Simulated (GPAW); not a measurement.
**Zr: relaxation of cell and atoms with BLYP+D3(BJ)**

The system is Zr.

```
Zr
1.0
     3.23200    0.00000    0.00000
    -1.61600    2.79899    0.00000
     0.00000    0.00000    5.14700
Zr
2
Direct
  0.66667 0.33333 0.75000
  0.33333 0.66667 0.25000
```

- Program: GPAW 26.7.0
- Task: relaxation of cell and atoms
- Functional: BLYP
- Dispersion: D3(BJ)
- Potentials or basis: PAW data sets generated in the run's folder for this functional
- Cutoff: 600 eV
- Basis: pw
- k mesh: 9 × 9 × 5
- Occupations: fermi-dirac, width 0.05 eV
- Spin: no spin polarisation
- Eigensolver: davidson
- Maxiter: 150
- Optimizer: LBFGS
- Fmax: 0.05 eV/Å
- Max steps: 40
- Convergence: density=1e-05 forces=0.0001

- Relaxed volume: 21.76 Å³/atom
- Relaxed cell: a = 3.142 Å, b = 3.142 Å, c = 5.089 Å, α = 90.00°, β = 90.00°, γ = 120.00°
- Space group after relaxing (to 0.05 Å): P6_3/mmc (No. 194)
- Energy gained by relaxing: 31.0 meV/atom
- Ionic steps: 6
- Pressure after relaxing: -0.2 GPa
- Band gap on the k mesh: none (metal or under the smearing width)
- Dispersion energy per atom: -1.389 eV

Stress tensor (GPa, compression positive):
```
-0.31  0.00  0.00
 0.00 -0.31  0.00
 0.00  0.00 -0.12
```

The path:
| step | energy change (eV) | largest force (eV/Å) | pressure (GPa) | volume (Å³) |
| --- | --- | --- | --- | --- |
| 1 | 0.0000 | 0.0000 | -6.19 | 46.56 |
| 2 | -0.0294 | 0.0000 | -4.60 | 45.67 |
| 3 | -0.0605 | 0.0000 | 0.25 | 43.35 |
| 4 | -0.0609 | 0.0000 | 0.05 | 43.43 |
| 5 | -0.0617 | 0.0000 | -0.27 | 43.54 |
| 6 | -0.0620 | 0.0000 | -0.25 | 43.51 |

Final structure:
```
Zr
1.0
     3.14204    0.00000    0.00000
    -1.57102    2.72109    0.00000
     0.00000    0.00000    5.08910
Zr
2
Direct
  0.66667 0.33333 0.75000
  0.33333 0.66667 0.25000
```

Levels at points of the mesh, in eV from the Fermi level:
```csv
k point,band 10,band 11,band 12,band 13,band 14,band 15
"(0.00, 0.00, 0.00)",-3.19,0.82,0.84,0.84,1.49,1.54
```

It took 4.1 min on 1 thread of Arm Neoverse V1 (shared host), peak memory 0.29 GiB.

Caveat: the real-space grid changes only in steps as the cell moves; pairwise dispersion overbinds metals, which lowers pressure and volume.
